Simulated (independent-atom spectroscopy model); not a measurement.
Calculated thin-foil intensities (RBEB ionisation, xraylib yields and rates) for an ideal detector. Only a fixed set of main lines is modelled (Kα, Kβ; from Sc Lℓ, Lη, Lα, Lβ1-4,6,15, Lγ1-3; from Gd Mα and Mβ, which are rough), and Siegbahn partners within 80 eV are merged at their weighted mean. Lines under 0.5 % are left out. Conditions: 60 keV beam, spectrum up to 20 keV.

Question: Every element of the compound shows at least one peak. Which elements are present, and in what ratio?

```csv
energy (keV),relative intensity
1.037,1.5
1.068,0.59
1.188,31.4
1.219,13.3
1.291,1.7
1.645,52.6
1.699,15.5
3.335,3.8
3.606,1.3
3.768,100.0
4.029,44.6
4.101,18.2
4.173,0.79
4.302,13.3
4.572,6.1
4.829,3.8
6.960,0.99
7.893,21.8
8.905,1.7
9.023,9.0
9.163,2.2
9.346,3.8
9.876,18.5
10.516,1.6
10.866,0.97
10.980,2.7
```

In this model the signal per atom, relative to the largest, is 0.598 for the peak at 1.188, 1.00 for the peak at 1.645, 0.476 for the peak at 3.768.

Answer: HfGeTe₄. Assignments: 1.037 Ge Lℓ, 1.068 Ge Lη, 1.188 Ge Lα1,2, 1.219 Ge Lβ1, 1.291 Ge Lβ3,4, 1.645 Hf Mα1,2, 1.699 Hf Mβ, 3.335 Te Lℓ, 3.606 Te Lη, 3.768 Te Lα1,2, 4.029 Te Lβ1, 4.101 Te Lβ3,4, 4.173 Te Lβ6, 4.302 Te Lβ2,15, 4.572 Te Lγ1, 4.829 Te Lγ2,3, 6.960 Hf Lℓ, 7.893 Hf Lα1,2, 8.905 Hf Lβ4, 9.023 Hf Lβ1, 9.163 Hf Lβ3, 9.346 Hf Lβ2,15, 9.876 Ge Kα1,2, 10.516 Hf Lγ1, 10.866 Hf Lγ2,3, 10.980 Ge Kβ1,3. Intensity over signal per atom gives Ge 31.4/0.598 ≈ 53, Hf 52.6/1.00 ≈ 53, Te 100.0/0.476 ≈ 210, in the ratio 1 : 1 : 4.
